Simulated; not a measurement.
Geometry optimisation: input, command and trajectory.

```yaml
crystal:
  lattice:
    - [5.0184321386, 0.0, -5.5095000335]
    - [-2.5092160693, -4.3460897192, -5.5095000335]
    - [-2.5092160693, 4.3460897192, -5.5095000335]
  atoms:
    - { symbol: Si, position: [0.0661867208, 0.0487870275, 0.5496853664] }
    - { symbol: Si, position: [0.7340313238, 0.7440286084, 0.2165296331] }
    - { symbol: Si, position: [0.3821810266, 0.3449356982, 0.9052511289], spin: 0.5 }
    - { symbol: Si, position: [0.5081313373, 1.0060136943, 0.5043744072] }
    - { symbol: Si, position: [0.182920324, 0.658791773, 0.1627395357] }
    - { symbol: Si, position: [0.8302608204, 0.3187761367, 0.83219073] }
    - { symbol: Si, position: [0.4311437507, 0.9899978643, 0.9560043099], spin: 0.5 }
    - { symbol: Si, position: [0.0951738697, 0.5985565764, 0.6170660458] }
    - { symbol: Si, position: [0.770357579, 0.294843077, 0.2780290771] }
    - { symbol: O, position: [0.0401256342, 0.8267499275, 0.6210299004] }
    - { symbol: O, position: [0.6995954724, 0.5257849068, 0.2735869552] }
    - { symbol: O, position: [0.4965755838, 0.9560536202, 0.7353856927] }
    - { symbol: O, position: [0.1751166334, 0.5760925914, 0.3940255241] }
    - { symbol: O, position: [0.8406339975, 0.2621760347, 0.0584431643] }
    - { symbol: O, position: [0.6139597451, 0.345228113, 0.8068947511] }
    - { symbol: O, position: [0.2966608446, 0.0442042648, 0.4611768066] }
    - { symbol: O, position: [0.9649426092, 0.7331445834, 0.1247421215] }
    - { symbol: O, position: [0.5831491034, 0.2046193613, 0.3976904297] }
    - { symbol: O, position: [0.2734301608, 0.8510923063, 0.079374142] }
    - { symbol: O, position: [0.8955444295, 0.522958254, 0.7207712273] }
    - { symbol: O, position: [0.9837325664, 0.1421687964, 0.7382028878] }
    - { symbol: O, position: [0.6577242031, 0.8246408974, 0.4141929693] }
    - { symbol: O, position: [0.3046675214, 0.4726923948, 0.0660204267] }
    - { symbol: O, position: [0.9534788629, 0.1830015255, 0.3793042894] }
    - { symbol: O, position: [0.6193244861, 0.8938719668, 0.0531212648] }
    - { symbol: O, position: [0.2636147057, 0.4621513659, 0.731593344] }
  host:
    lattice:
      - [5.0184321386, 0.0, 0.0]
      - [-2.5092160693, 4.3460897192, 0.0]
      - [0.0, 0.0, 5.5095000335]
    atoms:
      - { symbol: Si, position: [0.0, 0.4764209197, 0.3333333333] }
      - { symbol: Si, position: [0.5235790803, 0.5235790803, 0.0] }
      - { symbol: Si, position: [0.4764209197, 0.0, 0.6666666667] }
      - { symbol: O, position: [0.1583702968, 0.7439649916, 0.5389839618] }
      - { symbol: O, position: [0.5855946947, 0.8416297032, 0.8723172951] }
      - { symbol: O, position: [0.2560350084, 0.4144053053, 0.2056506284] }
      - { symbol: O, position: [0.4144053053, 0.2560350084, 0.7943493716] }
      - { symbol: O, position: [0.8416297032, 0.5855946947, 0.1276827049] }
      - { symbol: O, position: [0.7439649916, 0.1583702968, 0.4610160382] }
total_charge: 1
basis:
  ecutwfc: 420
  xc_grid: 2
kpoints:
  mp_grid: { grid: [2, 2, 2], shift: [0.5, 0.5, 0.5] }
hamiltonian:
  xc: pbe
scf:
  occupations: { method: gaussian, width: 0.01 }
output:
  forces: true
  stress: false
  eigenvalues: true
  populations: true
  charged_corrections:
    defect_position: [0.34459721, 0.18622692, 0.93019191]
    epsilon: [[4.5616, 0.0, 0.0], [0.0, 4.5616, 0.0], [0.0, 0.0, 4.791]]
  write_density: true
  write_potential: true
  elf: true
  volumetric_format: npy
magnetization:
  spin_polarized: true
relax:
  adjacent_minimum: "off"
  f_tol: 0.025
  max_steps: 45
```

```bash
dft run input.yaml --threads 4 --pin off --max-ram 10240MiB --backend cpu --events-out ev --progress --plain --runs-dir out
```

All numbers below come from an electronic-structure code, DFT PBE, scalar-relativistic, plane waves, PAW.

The cell holds a point defect: O vacancy (site c), charge +1.

Of 8 frames 8 are shown, positions in Å and forces in eV/Å; the SCF threshold varies from step to step.

```xyz
26
Lattice="5.0184 0.0000 -5.5095 -2.5092 -4.3461 -5.5095 -2.5092 4.3461 -5.5095" Properties=species:S:1:pos:R:3:forces:R:3 pbc="T T T" step=1 free_energy_over_end_meV_per_atom=29.66
Si   -1.1695    2.1769   -3.6619   -0.0905   -0.1081    0.0006
Si    1.2734   -2.2926   -9.3363    0.2072    0.5431   -0.2868
Si   -1.2190    2.4352   -8.9935   -0.1284   -2.0771   -0.4052
Si   -1.2399   -2.1802  -11.1210    0.1833   -0.5240    0.3938
Si   -1.1434   -2.1559   -5.5340   -0.5098   -0.0137   -0.0068
Si    1.2786    2.2313  -10.9156    0.5443    0.2583   -0.2953
Si   -2.7193   -0.1477  -13.0969    0.7320    1.8565    1.4527
Si   -2.5726    0.0804   -7.2218   -0.2092   -0.3531    0.1344
Si    2.4285   -0.0731   -7.4005    0.0667    0.0490   -0.1791
O    -3.4314   -0.8941   -8.1976    0.1016    0.1654    0.0725
O     1.5051   -1.0961   -8.2586   -0.0724   -0.1432   -0.0116
O    -1.7522   -0.9590  -12.0549   -0.4094    0.1474   -0.5660
O    -1.5554   -0.7913   -6.3097    0.0734   -0.0028    0.0144
O     3.4142   -0.8854   -6.3979   -0.0007   -0.1198    0.0929
O     0.1902    2.0064   -9.7302   -0.5172    0.2636    0.6138
O     0.2207    1.8122   -4.4188    0.1145    0.0140   -0.0936
O     2.6899   -2.6442  -10.0429    0.0400   -0.0223    0.0254
O     1.4152    0.8391   -6.5313   -0.0979    0.1205    0.0621
O    -0.9626   -3.3540   -6.6329    0.2792   -0.6547   -0.6987
O     1.3734    0.8597  -11.7863   -0.0967    0.0972    0.0763
O     2.7278    2.5904  -10.2703   -0.1294    0.0023   -0.0616
O     0.1922   -1.7838  -10.4491   -0.1132   -0.0220   -0.0352
O     0.1772   -1.7674   -4.6466    0.0106    0.2607   -0.0471
O     3.3740    0.8531   -8.3512    0.0106   -0.0052    0.0293
O     0.7318   -3.6540   -8.6296   -0.3736   -0.6908    0.1205
O    -1.6724    1.1710   -8.0293    0.3849    0.9585   -0.4016
26
Lattice="5.0184 0.0000 -5.5095 -2.5092 -4.3461 -5.5095 -2.5092 4.3461 -5.5095" Properties=species:S:1:pos:R:3:forces:R:3 pbc="T T T" step=2 free_energy_over_end_meV_per_atom=22.76
Si   -1.1711    2.1790   -3.6590   -0.0572   -0.1089    0.0354
Si    1.2732   -2.2883   -9.3413    0.1876    0.6436   -0.2875
Si   -1.2186    2.3942   -9.0121   -0.1912   -1.8780   -0.5735
Si   -1.2437   -2.1915  -11.1148    0.1939   -0.6161    0.3884
Si   -1.1553   -2.1526   -5.5363   -0.5926    0.1604   -0.0084
Si    1.2887    2.2429  -10.9190    0.5999    0.2405   -0.4791
Si   -2.6971   -0.1195  -13.0721    0.8209    1.6641    1.3439
Si   -2.5769    0.0803   -7.2180   -0.3684   -0.4898    0.2842
Si    2.4240   -0.0718   -7.4043    0.0829    0.0739   -0.1033
O    -3.4336   -0.8919   -8.1941    0.0864    0.1714    0.0400
O     1.5022   -1.0951   -8.2627   -0.0965   -0.1596   -0.0116
O    -1.7488   -0.9587  -12.0433   -0.4957    0.2209   -0.6672
O    -1.5601   -0.7877   -6.3073    0.1219   -0.0056    0.0444
O     3.4143   -0.8790   -6.4013    0.0072   -0.1208    0.1538
O     0.1988    1.9995   -9.7341   -0.6060    0.3022    0.7384
O     0.2186    1.8060   -4.4128    0.1118    0.0238   -0.0930
O     2.6854   -2.6440  -10.0453    0.0865   -0.0774    0.0141
O     1.4080    0.8341   -6.5311   -0.1253    0.1403    0.0540
O    -0.9645   -3.3452   -6.6344    0.2611   -0.7514   -0.6984
O     1.3752    0.8703  -11.7859   -0.0639    0.0705    0.0159
O     2.7339    2.6000  -10.2714   -0.1666    0.0344   -0.0692
O     0.1869   -1.7892  -10.4501   -0.0659   -0.0071   -0.0185
O     0.1737   -1.7779   -4.6569    0.2537    0.2573    0.1280
O     3.3688    0.8564   -8.3512    0.0016   -0.0020    0.0055
O     0.7415   -3.6509   -8.6247   -0.4491   -0.8063    0.1789
O    -1.6691    1.1579   -8.0353    0.4632    1.0198   -0.4154
26
Lattice="5.0184 0.0000 -5.5095 -2.5092 -4.3461 -5.5095 -2.5092 4.3461 -5.5095" Properties=species:S:1:pos:R:3:forces:R:3 pbc="T T T" step=3 free_energy_over_end_meV_per_atom=8.18
Si   -1.1748    2.1842   -3.6490    0.0878    0.0153    0.0107
Si    1.2719   -2.2649   -9.3679   -0.4997   -0.4744    0.5997
Si   -1.2243    2.2248   -9.0972    0.1229    0.5918   -0.4609
Si   -1.2572   -2.2497  -11.0961   -0.1663    0.8641   -0.2112
Si   -1.2060   -2.1308   -5.5437    0.9730   -0.3443    0.0804
Si    1.3332    2.2949  -10.9381   -0.7865   -0.5424    0.4575
Si   -2.5913    0.0050  -12.9614    0.5621   -0.9494   -0.4773
Si   -2.6077    0.0736   -7.1883    0.1216    0.4811   -0.6565
Si    2.4106   -0.0690   -7.4149    0.0450   -0.0246   -0.0110
O    -3.4453   -0.8859   -8.1749   -0.0433   -0.1471   -0.1494
O     1.4883   -1.0942   -8.2799    0.1044    0.1525    0.1844
O    -1.7504   -0.9527  -12.0226    0.3138   -0.9979    0.5961
O    -1.5797   -0.7713   -6.2866    0.1141    0.2634   -0.0299
O     3.4202   -0.8595   -6.4097   -0.2102    0.3346   -0.1561
O     0.2093    1.9879   -9.7238    1.2656    0.3343   -0.6526
O     0.2164    1.7777   -4.3945   -0.2534    0.0836    0.1756
O     2.6738   -2.6444  -10.0560    0.0261   -0.2797    0.0424
O     1.3799    0.8124   -6.5285   -0.0249   -0.2909   -0.2987
O    -0.9620   -3.3300   -6.6587   -1.1332    1.4004    1.1824
O     1.3735    0.9079  -11.7813    0.1025   -0.1065   -0.1156
O     2.7540    2.6392  -10.2822    0.3321    0.0799    0.2489
O     0.1688   -1.8077  -10.4615    0.1909   -0.0132    0.0478
O     0.1805   -1.8054   -4.6840   -0.8879    0.0939   -0.8086
O     3.3533    0.8654   -8.3513   -0.1169    0.0183   -0.0332
O     0.7685   -3.6661   -8.5994    0.5590    0.7701   -1.1041
O    -1.6491    1.1359   -8.0675   -0.7985   -1.3130    1.5391
26
Lattice="5.0184 0.0000 -5.5095 -2.5092 -4.3461 -5.5095 -2.5092 4.3461 -5.5095" Properties=species:S:1:pos:R:3:forces:R:3 pbc="T T T" step=4 free_energy_over_end_meV_per_atom=3.01
Si   -1.1875    2.1902   -3.6459   -0.0190   -0.1374    0.0608
Si    1.2763   -2.2747   -9.3541   -0.0288    0.1169    0.1594
Si   -1.2211    2.2126   -9.1320    0.0126   -0.3945    0.2450
Si   -1.2635   -2.2601  -11.0806    0.1162    0.1536    0.2184
Si   -1.1994   -2.1180   -5.5416   -0.0560    0.0188   -0.0002
Si    1.3327    2.3034  -10.9509   -0.0812   -0.2603   -0.0923
Si   -2.5528   -0.0003  -12.9471   -0.0116    0.1135    0.1675
Si   -2.6192    0.0770   -7.1973    0.0474   -0.0451   -0.3605
Si    2.3945   -0.0651   -7.4137    0.1696    0.0603   -0.1606
O    -3.4577   -0.8838   -8.1808   -0.0586   -0.0150    0.0264
O     1.4828   -1.0979   -8.2683   -0.0301    0.0013    0.0282
O    -1.7277   -0.9796  -11.9948   -0.2534    0.1221   -0.2290
O    -1.5835   -0.7581   -6.2911    0.0493    0.0883    0.1003
O     3.4095   -0.8439   -6.4188    0.0893   -0.0015    0.1773
O     0.2360    1.9895   -9.7578   -0.1415    0.2519    0.3041
O     0.1994    1.7748   -4.3797    0.1466    0.0205   -0.0841
O     2.6843   -2.6441  -10.0468   -0.0032   -0.0894    0.0527
O     1.3641    0.8008   -6.5249   -0.2104    0.0388    0.0188
O    -0.9583   -3.3039   -6.6311    0.1446   -0.4388   -0.3821
O     1.3707    0.9168  -11.7961   -0.0462    0.0476   -0.0075
O     2.7572    2.6516  -10.2842   -0.0424    0.0576   -0.0581
O     0.1695   -1.8243  -10.4450   -0.0073   -0.0751   -0.0291
O     0.1728   -1.8002   -4.7163    0.3154    0.1427    0.1105
O     3.3315    0.8750   -8.3487   -0.1455    0.0337   -0.0680
O     0.8073   -3.6654   -8.6068   -0.1199   -0.2217   -0.0240
O    -1.6637    1.1051   -8.0647    0.1637    0.4117   -0.1738
26
Lattice="5.0184 0.0000 -5.5095 -2.5092 -4.3461 -5.5095 -2.5092 4.3461 -5.5095" Properties=species:S:1:pos:R:3:forces:R:3 pbc="T T T" step=5 free_energy_over_end_meV_per_atom=2.20
Si   -1.1827    2.1698   -3.6640    0.0165    0.0075    0.0405
Si    1.2953   -2.3184   -9.3449   -0.0267    0.1088   -0.1052
Si   -1.2115    2.2081   -9.1182   -0.1398    0.3172    0.1836
Si   -1.2438   -2.2506  -11.0768   -0.0774   -0.0484    0.0229
Si   -1.1827   -2.1153   -5.5518   -0.0149   -0.0885   -0.0228
Si    1.3271    2.3069  -10.9402    0.2093    0.1395   -0.1664
Si   -2.5614   -0.0070  -12.9696   -0.1568   -0.2098    0.0218
Si   -2.6488    0.0773   -7.1996   -0.0253    0.1369    0.0541
Si    2.3824   -0.0720   -7.4072    0.0270   -0.0354   -0.0348
O    -3.4758   -0.8984   -8.1813    0.0280   -0.0012    0.0002
O     1.4842   -1.1597   -8.2274   -0.0211   -0.0782    0.0144
O    -1.7737   -0.9892  -11.9901    0.0490    0.1360   -0.0164
O    -1.6086   -0.7406   -6.2676   -0.0112   -0.0025    0.0195
O     3.4129   -0.8107   -6.3886   -0.0112   -0.0619    0.0321
O     0.2970    2.1493   -9.6540   -0.2289   -0.4234    0.0256
O     0.2432    1.7869   -4.3478    0.0395    0.0101   -0.0060
O     2.7266   -2.6609  -10.0257    0.0039    0.0149    0.0255
O     1.3331    0.8089   -6.5407    0.0272    0.0432    0.0048
O    -0.9604   -3.2901   -6.6784    0.0827    0.0882   -0.0185
O     1.3173    0.9203  -11.7972   -0.0436   -0.0224    0.0295
O     2.7951    2.6235  -10.3378   -0.0333   -0.0097   -0.0487
O     0.2098   -1.8434  -10.4641    0.0292   -0.0114    0.0094
O     0.2232   -1.8032   -4.7525    0.1278   -0.1365    0.0036
O     3.2777    0.8588   -8.3944    0.0026    0.0207   -0.0091
O     0.7753   -3.7481   -8.6931    0.0993    0.2356    0.1848
O    -1.6964    1.1750   -8.0057    0.0478   -0.1280   -0.2442
26
Lattice="5.0184 0.0000 -5.5095 -2.5092 -4.3461 -5.5095 -2.5092 4.3461 -5.5095" Properties=species:S:1:pos:R:3:forces:R:3 pbc="T T T" step=6 free_energy_over_end_meV_per_atom=0.23
Si   -1.1775    2.1234   -3.6732   -0.0237   -0.0114   -0.0103
Si    1.3160   -2.3116   -9.3142   -0.0232    0.0177   -0.0218
Si   -1.2097    2.1656   -9.1517    0.0932    0.1179    0.0153
Si   -1.2316   -2.2184  -11.0677    0.0544   -0.0402    0.0227
Si   -1.1900   -2.0822   -5.5363   -0.0535    0.0139    0.0194
Si    1.3210    2.3011  -10.9653   -0.0365    0.0416    0.0507
Si   -2.5489    0.0351  -12.9113   -0.0857   -0.1057   -0.0915
Si   -2.6672    0.0579   -7.2316   -0.0074   -0.0057   -0.0028
Si    2.3795   -0.0543   -7.4021   -0.0053    0.0279    0.0320
O    -3.4967   -0.9788   -8.1478    0.0252    0.0149   -0.0088
O     1.4745   -1.1542   -8.1927   -0.0085   -0.0504    0.0318
O    -1.7593   -0.8859  -11.8772   -0.0331    0.0726   -0.0074
O    -1.6602   -0.6990   -6.2095   -0.0357    0.0326   -0.0358
O     3.3581   -0.7535   -6.3015   -0.0158    0.0000   -0.0417
O     0.2812    1.9983   -9.7092   -0.0195   -0.0398    0.0446
O     0.2547    1.7641   -4.3580   -0.0026    0.0198    0.0121
O     2.7566   -2.6494   -9.9798    0.0211    0.0182   -0.0056
O     1.3368    0.9181   -6.6252    0.0173    0.0043    0.0005
O    -0.9891   -3.2255   -6.6995    0.0720   -0.0641   -0.0278
O     1.3010    0.9849  -11.9224   -0.0025   -0.0085    0.0193
O     2.7873    2.5831  -10.3414    0.0327   -0.0188   -0.0205
O     0.2318   -1.8687  -10.4433    0.0081    0.0124    0.0033
O     0.2400   -1.7770   -4.7786    0.0358   -0.0219   -0.0031
O     3.3168    0.7860   -8.4286    0.0041   -0.0164   -0.0026
O     0.8263   -3.7276   -8.6159   -0.0170    0.0197    0.0346
O    -1.6970    1.0458   -8.1349    0.0059   -0.0310   -0.0069
26
Lattice="5.0184 0.0000 -5.5095 -2.5092 -4.3461 -5.5095 -2.5092 4.3461 -5.5095" Properties=species:S:1:pos:R:3:forces:R:3 pbc="T T T" step=7 free_energy_over_end_meV_per_atom=0.11
Si   -1.1765    2.1266   -3.6717   -0.0198    0.0031   -0.0072
Si    1.3133   -2.3115   -9.3172   -0.0015    0.0431   -0.0391
Si   -1.2086    2.1845   -9.1403    0.0163   -0.0437   -0.0566
Si   -1.2325   -2.2186  -11.0705    0.0550   -0.0581    0.0411
Si   -1.1867   -2.0862   -5.5386   -0.0758    0.0299    0.0175
Si    1.3195    2.2986  -10.9600   -0.0047    0.0291    0.0168
Si   -2.5603    0.0231  -12.9247    0.0248    0.0137    0.0071
Si   -2.6637    0.0621   -7.2300   -0.0219   -0.0315    0.0181
Si    2.3813   -0.0568   -7.4019   -0.0137    0.0136    0.0247
O    -3.4919   -0.9703   -8.1531    0.0232    0.0104   -0.0126
O     1.4759   -1.1557   -8.1942   -0.0029   -0.0409    0.0270
O    -1.7636   -0.8946  -11.8907   -0.0625    0.0700   -0.0498
O    -1.6545   -0.7034   -6.2165   -0.0127    0.0147   -0.0272
O     3.3611   -0.7610   -6.3059   -0.0122    0.0044   -0.0320
O     0.2796    2.0021   -9.7028   -0.0195   -0.0069    0.0673
O     0.2546    1.7666   -4.3585    0.0034    0.0145    0.0070
O     2.7541   -2.6480   -9.9844    0.0115    0.0099   -0.0004
O     1.3394    0.9104   -6.6188    0.0098    0.0013   -0.0053
O    -0.9859   -3.2328   -6.6989    0.0503   -0.0758   -0.0396
O     1.3017    0.9769  -11.9102   -0.0081    0.0017    0.0272
O     2.7870    2.5830  -10.3396    0.0203   -0.0165   -0.0142
O     0.2298   -1.8634  -10.4459    0.0028    0.0079    0.0064
O     0.2406   -1.7794   -4.7756    0.0446    0.0016    0.0171
O     3.3182    0.7904   -8.4236    0.0077   -0.0117   -0.0024
O     0.8200   -3.7272   -8.6212   -0.0435   -0.0174    0.0287
O    -1.6976    1.0619   -8.1239    0.0292    0.0336   -0.0199
26
Lattice="5.0184 0.0000 -5.5095 -2.5092 -4.3461 -5.5095 -2.5092 4.3461 -5.5095" Properties=species:S:1:pos:R:3:forces:R:3 pbc="T T T" step=8 free_energy_over_end_meV_per_atom=0.00
Si   -1.1743    2.1256   -3.6703    0.0024    0.0095   -0.0057
Si    1.3111   -2.3027   -9.3163    0.0029   -0.0052    0.0108
Si   -1.2114    2.1789   -9.1496    0.0004    0.0110    0.0222
Si   -1.2273   -2.2116  -11.0675   -0.0120    0.0002   -0.0070
Si   -1.1907   -2.0912   -5.5481    0.0043   -0.0043   -0.0132
Si    1.3208    2.2967  -10.9529    0.0032   -0.0050    0.0059
Si   -2.5654    0.0194  -12.9334   -0.0133   -0.0065   -0.0115
Si   -2.6698    0.0633   -7.2287    0.0019   -0.0022   -0.0047
Si    2.3853   -0.0577   -7.3965    0.0025    0.0030    0.0040
O    -3.4972   -0.9652   -8.1567    0.0004   -0.0022    0.0000
O     1.4761   -1.1610   -8.1795    0.0005    0.0012    0.0053
O    -1.7677   -0.8965  -11.8999    0.0011    0.0034    0.0029
O    -1.6492   -0.7081   -6.2316   -0.0049   -0.0038   -0.0004
O     3.3666   -0.7662   -6.3055   -0.0011   -0.0040    0.0024
O     0.2873    2.0064   -9.6863    0.0008   -0.0069   -0.0036
O     0.2617    1.7755   -4.3529    0.0068   -0.0005    0.0028
O     2.7533   -2.6363   -9.9829   -0.0041    0.0015    0.0039
O     1.3511    0.9121   -6.6087    0.0013   -0.0015   -0.0021
O    -0.9988   -3.2483   -6.7013    0.0022    0.0078    0.0079
O     1.2977    0.9675  -11.8935    0.0016   -0.0075   -0.0071
O     2.7937    2.5755  -10.3439    0.0030   -0.0029    0.0031
O     0.2323   -1.8427  -10.4443    0.0001    0.0054    0.0001
O     0.2478   -1.7955   -4.7965    0.0054   -0.0010   -0.0048
O     3.3220    0.7871   -8.4226   -0.0010   -0.0021    0.0012
O     0.8080   -3.7210   -8.6298   -0.0012    0.0140   -0.0019
O    -1.7085    1.0732   -8.1197   -0.0031   -0.0014   -0.0103
```

The run took 64 s on 4 threads of Intel(R) Xeon(R) Platinum 8488C (Sapphire Rapids) (shared host), peak memory 1.1 GiB.